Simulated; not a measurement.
# KCrO2 (R-3m): zero-pressure volume and bulk modulus with revPBE + D4

One table from this session's results is given with a row withheld; the runs are named, their logs left out.

Method: DFT revPBE + D4 with U = 3.7 eV on Cr 3d, scalar-relativistic, plane waves, PAW.

2 further runs of the same task are left out: 2 set aside as unsound or not needed. Runs told in other sessions of the task aren't counted.

**Starting point**

Symmetry: R-3m, No. 166, trigonal system. The conventional cell has a = 3.067 Å, b = 3.067 Å, c = 17.632 Å, α = 90.00°, β = 90.00°, γ = 120.00°. K (site symmetry -3m) is surrounded by 6 O at 2.61 Å. Around Cr (site symmetry -3m) lie 6 O at 2.04 Å. O (site symmetry 3m) has 3 Cr at 2.04 Å and 3 K at 2.61 Å in its first shell of neighbours.

Structure file:

```xyz
4
Lattice="1.5333 0.8853 5.8774 -1.5333 0.8853 5.8774 0.0000 -1.7705 5.8774" Properties=species:S:1:pos:R:3 pbc="T T T"
K     0.0000    0.0000    0.0000
Cr    0.0000    0.0000    8.8161
O     0.0000    0.0000    3.9560
O     0.0000    0.0000   13.6762
```

An earlier run on this cell at PBE+U (U_eff = 3.7 eV on Cr 3d) gave 5.73 GPa at 11.967 Å³/atom (10×10×10 mesh), gap on the mesh 3.00 eV, spin moments in the atoms' spheres Cr 2.54 μB. The cell is compressed at this level.

Set-up of the first run:

The input, input.yaml:

```yaml
crystal:
  lattice:
    - [1.5333019296, 0.8852522818, 5.8774181918]
    - [-1.5333019296, 0.8852522818, 5.8774181918]
    - [0.0, -1.7705045636, 5.8774181918]
  atoms:
    - { symbol: K, position: [0.0, 0.0, 0.0] }
    - { symbol: Cr, position: [0.5, 0.5, 0.5], spin: 2.8 }
    - { symbol: O, position: [0.2243634628, 0.2243634628, 0.2243634628] }
    - { symbol: O, position: [0.7756365372, 0.7756365372, 0.7756365372] }
basis:
  ecutwfc: 420
  ecutrho_ratio: 4
kpoints:
  mp_grid: { grid: [10, 10, 10] }
hamiltonian:
  xc: revpbe
  dispersion: d4
  hubbard: { sites: [{ species: Cr, l: d, u_eff: 3.7 }] }
scf:
  occupations: { method: gaussian, width: 0.05 }
  lower_state_search: "off"
output:
  forces: true
  stress: true
  eigenvalues: true
  populations: true
magnetization:
  spin_polarized: true
relax:
  f_tol: 0.02
  max_steps: 40
  cell: { stress_tol: 0.2, fix: [volume] }
checkpoint:
  read: start.run
  write: ck
  compress: false
  write_wavefunctions: false
  write_every: 100000
```

start.run holds the state of a PBE+U run on this cell.

Command:

```
$ dft run input.yaml --threads 4 --pin off --max-ram 8192MiB --backend cpu --events-out ev --progress --plain --runs-dir out
```

Steps of the session up to this table: At the given cell; Stepping to 12.316 Å³/atom; Stepping to 12.415 Å³/atom; Volume × 0.98 of the new zero; Volume × 1.02 of the new zero; Volume × 0.96 of the new zero; Volume × 1.04 of the new zero.

One of the session's tables, all rows but one given; the rest of the session is left out.

It belongs to the step «Energy and pressure against volume». 

| volume (Å³/atom) | energy (meV/atom) | pressure (GPa) |
| --- | --- | --- |
| 11.918 | 7.31 | 4.90 |
| 12.166 | 1.76 | 2.31 |
| 12.415 | 0.00 | -0.01 |
| 12.663 | ? | ? |
| 12.911 | 6.25 | -3.90 |

Q: Estimate the row for volume (Å³/atom) = 12.663 from the others.

Worked estimate for «energy (meV/atom)». A straight line through the neighbours (12.415, 0.00) and (12.911, 6.25) gives 0.00 + (6.25 − 0.00) × (12.663 − 12.415) / (12.911 − 12.415) = 3.13; a parabola fitted to 3 rows on both sides gives 1.50.

**Answer.** energy (meV/atom): 1.62; pressure (GPa): -2.06. In «energy (meV/atom)» the line misses by +1.51 and the parabola by -0.12.

Time and hardware: 8 of the runs behind this (inputs of 4 atoms) took 20 to 31 s of wall time each (median 28 s), on 4 threads of Arm Neoverse V1. For example: PBE+U fixed-volume relaxation, 23 s. The hosts were shared with other jobs. The program was a development build.
